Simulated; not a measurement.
Crystal: TaP.

```
Ta P
1.0
    -1.66250    1.66250    5.70070
     1.66250   -1.66250    5.70070
     1.66250    1.66250   -5.70070
Ta P
2 2
Direct
  0.74958 0.74958 0.00000
  0.49958 0.99958 0.50000
  0.16642 0.16642 0.00000
  0.91642 0.41642 0.50000
```

The cell is a database's computed one.

* Program: an electronic-structure code
* Task: relaxation of cell and atoms
* Functional: PBEsol
* Dispersion: D3(BJ)
* Potentials or basis: built-in PAW
* Cutoff: 420 eV (not typed: the program's choice for these potentials)
* k mesh: 11 × 11 × 11
* Occupations: fermi-dirac, width 0.05 eV
* Spin: no spin polarisation

At the start: volume 15.76 Å³/atom.

Task: How do energy, volume and symmetry change on relaxing?

Result: It ends after 6 steps and the volume is 15.00 Å³/atom (-4.8 %); space group I4_1md (No. 109, to 0.05 Å).

The path:
```
step  energy change (eV)  largest force (eV/Å)  volume (Å³)
   1              0.0000                0.0129        63.02
   2             -0.0360                0.0086        57.79
   3             -0.1013                0.0032        60.18
   4             -0.1018                0.0024        60.02
   5             -0.1018                0.0028        60.01
   6             -0.1010                0.0028        60.01
```

Final structure:
```cif
data_structure
_symmetry_space_group_name_H-M 'P 1'
_symmetry_Int_Tables_number 1
_cell_length_a 6.0307
_cell_length_b 6.0307
_cell_length_c 6.0307
_cell_angle_alpha 148.405
_cell_angle_beta 148.405
_cell_angle_gamma 45.288
_cell_volume 60.01
loop_
_atom_site_label
_atom_site_type_symbol
_atom_site_fract_x
_atom_site_fract_y
_atom_site_fract_z
_atom_site_occupancy
Ta1 Ta 0.74919 0.74919 0.00000 1
Ta2 Ta 0.49919 0.99919 0.50000 1
P1 P 0.16681 0.16681 0.00000 1
P2 P 0.91681 0.41681 0.50000 1
```

Caveat: the plane-wave basis is chosen anew once the cell has moved, so the energies of steps on either side of that aren't comparable; the PAW data sets come from PBE, with cores solved anew for the run's functional, which leaves a small shift of forces and pressure.

Time and hardware: a run of the PBEsol+D3(BJ) cell relaxation behind this (4 atoms in its input) took 96 s of wall time on one thread of Intel Xeon at 2.3 GHz, with a peak memory of 0.53 GiB. Command: `dft run input.yaml --threads 1 --pin off --max-ram 3584MiB --backend cpu --events-out ev --progress --plain --runs-dir out`. The host was shared, and the program was a development build.
